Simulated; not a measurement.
Method: DFT, PBE, PAW with the program's default frozen-core files, scalar-relativistic.

Fixed geometries (conventional cell, sites, source; prototypes and MP cells may be hypothetical) and settings:

NbRu: Pm-3m, a = 3.18 Å, b = 3.18 Å, c = 3.18 Å, α = 90.00°, β = 90.00°, γ = 90.00°; Nb 1a (0.000 0.000 0.000), Ru 1b (0.500 0.500 0.500); COD 1523398, reported; 11×11×11 k mesh, smearing 0.03 eV, no spin
TaRu: Pm-3m, a = 3.19 Å, b = 3.19 Å, c = 3.19 Å, α = 90.00°, β = 90.00°, γ = 90.00°; Ta 1b (0.500 0.500 0.500), Ru 1a (0.000 0.000 0.000); COD 1537690, reported; 13×13×13 k mesh, smearing 0.03 eV, no spin
TiRu: Pm-3m, a = 3.07 Å, b = 3.07 Å, c = 3.07 Å, α = 90.00°, β = 90.00°, γ = 90.00°; Ti 1b (0.500 0.500 0.500), Ru 1a (0.000 0.000 0.000); COD 1527977, reported; 13×13×13 k mesh, smearing 0.08 eV, no spin
VRu: Pm-3m, a = 3.00 Å, b = 3.00 Å, c = 3.00 Å, α = 90.00°, β = 90.00°, γ = 90.00°; V 1b (0.500 0.500 0.500), Ru 1a (0.000 0.000 0.000); COD 1527980, reported; 11×11×11 k mesh, smearing 0.08 eV, cell moment 0.4 μB from parallel starts
ZrRu: Pm-3m, a = 3.25 Å, b = 3.25 Å, c = 3.25 Å, α = 90.00°, β = 90.00°, γ = 90.00°; Zr 1b (0.500 0.500 0.500), Ru 1a (0.000 0.000 0.000); COD 1539013, reported; 13×13×13 k mesh, smearing 0.08 eV, no spin

Semilocal functionals give too small gaps and can close them; gaps under 0.4 eV may also close off the mesh.

No spin–orbit coupling, which matters for the heavy atoms here.

Task: Order by the Bader charge on Ru, lowest value first.
A. TiRu (Pm-3m)
B. NbRu (Pm-3m)
C. TaRu (Pm-3m)
D. ZrRu (Pm-3m)
E. VRu (Pm-3m)

Result: D (-1.41 e), A (-1.32 e), C (-1.09 e), B (-1.03 e), E (-1.01 e).

Cost: 5 timed runs behind this (inputs of 2 atoms) took 9.5 to 23 s of wall time each (median 15 s), on one thread of Intel Xeon Platinum 8488C (Sapphire Rapids), where recorded. Launch command of the longest: `dft run input.yaml --threads 1 --pin off --max-ram 3072MiB --backend cpu --events-out ev --progress --plain --runs-dir out`. Some hosts were shared, so the times are rough. The program was a development build.
